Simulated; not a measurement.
# NaNiO2 under changes of volume

One of the cells (9.977 Å³/atom); the others are scaled copies at fixed shape and fractional positions:

```xyz
4
Lattice="2.6650 -1.4300 0.0000 2.6650 1.4300 0.0000 -1.9577 0.0000 5.2360" Properties=species:S:1:pos:R:3 pbc="T T T"
Ni    0.0000    0.0000    0.0000
Na    1.6862    0.0000    2.6180
O     3.4469    0.0000    1.0734
O    -0.0746    0.0000    4.1626
```

```yaml
Program: an electronic-structure code
Functional: PBEsol
Potentials_or_basis: built-in PAW
Cutoff: "420 eV (not typed: the program's choice for these potentials)"
k_mesh: 11 × 11 × 5
Occupations: fermi-dirac, width 0.05 eV
Spin: collinear spin, ferromagnetic start
Starting_moments: "[1.0, 0.0, 0.0, 0.0] μB"
```

| volume (Å³/atom) | energy over the lowest point (meV/atom) | pressure (GPa) | largest force (eV/Å) |
| --- | --- | --- | --- |
| 9.378 | 1.09 | 2.7 | 0.872 |
| 9.578 | 0.00 | -0.8 | 1.004 |
| 9.778 | ? | ? | ? |
| 9.977 | 9.81 | -6.8 | 1.233 |
| 10.177 | 19.89 | -9.3 | 1.331 |
| 10.376 | 32.83 | -11.5 | 1.419 |
| 10.576 | 48.38 | -13.4 | 1.499 |

What does the run at 9.778 Å³/atom give?

Energy over the lowest point 3.06 meV/atom; pressure -4.0 GPa; largest force 1.124 eV/Å.

Worked out: A Birch-Murnaghan fit of order 3 (a polynomial in V^(-2/3)) to the other rows has its minimum at 9.53 Å³/atom with B0 = V·E''(V) = 164 GPa and B' = 4.7 at fixed shape and positions, which overstates the stiffness. It gives 3.07 meV/atom at 9.778 Å³/atom, against the run's 3.06, and -dE/dV = -4.0 GPa, against -4.0.

Energies are extrapolated to zero smearing.

Caveats: a cell with one magnetic atom can't hold antiferromagnetic order, which such compounds often take; the PAW data sets come from PBE, with cores solved anew for the run's functional, which leaves a small shift of forces and pressure; forces of over 1 eV/Å show positions far from the minimum, so gaps and moduli don't describe the material at rest (some runs).

Time and hardware: 7 timed runs behind this (PBEsol single point; inputs of 4 atoms) took 6.3 to 6.8 s of wall time each (median 6.4 s), on 2 threads of Intel Xeon 6975P-C (Granite Rapids). Launch command: `dft run input.yaml --threads 2 --pin off --max-ram 5632MiB --backend cpu --events-out ev --progress --plain --runs-dir out`. The hosts were shared with other jobs. The program was a development build.
